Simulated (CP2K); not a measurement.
# HfTe2 under changes of volume

One of the cells (32.358 Å³/atom); the others are scaled copies at fixed shape and fractional positions:

```
Hf Te
1.0
     3.99240    0.00000    0.00000
    -1.99620    3.45752    0.00000
     0.00000    0.00000    7.03236
Hf Te
1 2
Direct
  0.00000 0.00000 0.00000
  0.66667 0.33333 0.75270
  0.33333 0.66667 0.24730
```

The cell is a database's computed one.

```yaml
Program: CP2K 2026.2
Functional: PBEsol
Potentials_or_basis: POTENTIAL_UZH Hf GTH-PBE-q12, Te GTH-PBE-q6; TZVP-MOLOPT-PBE-GTH basis
Density_cutoff: 6123 eV
k_mesh: 8 × 8 × 4
Occupations: fermi-dirac, width 0.05 eV
Spin: no spin polarisation
```

| volume (Å³/atom) | energy over the lowest point (meV/atom) | pressure (GPa) | largest force (eV/Å) |
| --- | --- | --- | --- |
| 30.416 | 13.54 | 3.2 | 0.883 |
| 31.063 | 3.84 | 1.6 | 0.632 |
| 31.711 | 0.00 | 0.3 | 0.398 |
| 32.358 | 1.48 | -1.0 | 0.181 |
| 33.005 | 7.76 | -2.1 | 0.022 |
| 33.652 | ? | ? | ? |
| 34.299 | 32.89 | -4.0 | 0.389 |

Question: What does the run at 33.652 Å³/atom give?

Answer: Energy over the lowest point 18.38 meV/atom; pressure -3.1 GPa; largest force 0.212 eV/Å.

Worked out: A Birch-Murnaghan fit of order 3 (a polynomial in V^(-2/3)) to the other rows has its minimum at 31.84 Å³/atom with B0 = V·E''(V) = 63 GPa and B' = 4.0 at fixed shape and positions, which overstates the stiffness. It gives 18.36 meV/atom at 33.652 Å³/atom, against the run's 18.38, and -dE/dV = -3.1 GPa, against -3.1.

Energies are extrapolated to zero smearing.

Caveats: with these potentials and basis sets, volumes of gold and of layered tellurides can stand 1.5 % and more from those of plane-wave programs; the potentials were made for another functional, which shifts forces and pressure; this functional lacks dispersion, which binds the layers, so the pressure and a relaxed spacing across them are unreliable; the basis of atomic orbitals isn't converged, which shifts pressures, moduli and gaps.

Time and hardware: 7 timed runs behind this (PBEsol single point; inputs of 3 atoms) took 16 to 22 s of wall time each (median 18 s), on one thread of Arm Neoverse V2. Launch command: `OMP_NUM_THREADS=1 cp2k.psmp -i hfte2_eos.inp -o hfte2_eos.out`. The hosts were shared with other jobs, which can slow a run.
